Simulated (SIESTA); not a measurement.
CdSnAs2 under changes of volume

One of the cells (28.431 Å³/atom); the others are scaled copies at fixed shape and fractional positions:

```
Sn Cd As
1.0
    -3.07305    3.07305    6.02116
     3.07305   -3.07305    6.02116
     3.07305    3.07305   -6.02116
Sn Cd As
2 2 4
Cartesian
  0.0000 0.0000 6.0212
  3.0730 0.0000 3.0106
  0.0000 3.0730 3.0106
  0.0000 0.0000 0.0000
  -1.5080 1.5365 7.5265
  1.5365 1.5650 -1.5053
  4.5810 1.5365 1.5053
  1.5365 1.5080 4.5159
```

The cell is a database's computed one.

| Property | Result |
| --- | --- |
| Program | SIESTA 5.4.2 |
| Functional | PBEsol |
| Potentials or basis | PseudoDojo 0.4 standard (PBEsol files) |
| Basis | DZP (energy shift 0.003 Ry; two zetas on semicore shells) |
| Grid cutoff | 800 Ry |
| Energy shift | 0.003 Ry |
| k mesh | 4 × 4 × 4 |
| Occupations | fermi-dirac, width 0.05 eV |
| Spin | no spin polarisation |

```tsv
volume (Å³/atom)	energy over the lowest point (meV/atom)	pressure (GPa)	largest force (eV/Å)
26.725	13.14	3.4	0.396
27.294	4.46	1.9	0.351
27.862	0.03	0.6	0.325
28.431	0.00	-0.6	0.302
28.999	3.90	-1.6	0.266
29.568	?	?	?
30.137	21.76	-3.3	0.216
```

Q: What does the run at 29.568 Å³/atom give?

A: Energy over the lowest point 11.29 meV/atom; pressure -2.5 GPa; largest force 0.233 eV/Å.

Worked out: A Birch-Murnaghan fit of order 3 (a polynomial in V^(-2/3)) to the other rows has its minimum at 28.15 Å³/atom with B0 = V·E''(V) = 56 GPa and B' = 3.2 at fixed shape and positions, which overstates the stiffness. It gives 11.17 meV/atom at 29.568 Å³/atom, against the run's 11.29, and -dE/dV = -2.5 GPa, against -2.5.

Energies are extrapolated to zero smearing.

Caveats: the basis of atomic orbitals isn't converged, which shifts pressures, moduli and gaps.

Cost: 7 timed runs behind this (PBEsol single point; inputs of 8 atoms) took 2.1 to 2.5 min of wall time each (median 2.3 min), on one thread of Intel Xeon 6975P-C (Granite Rapids). Launch command of the longest: `siesta < CdSnAs2.fdf > CdSnAs2.out 2>&1`. The hosts were shared with other jobs.
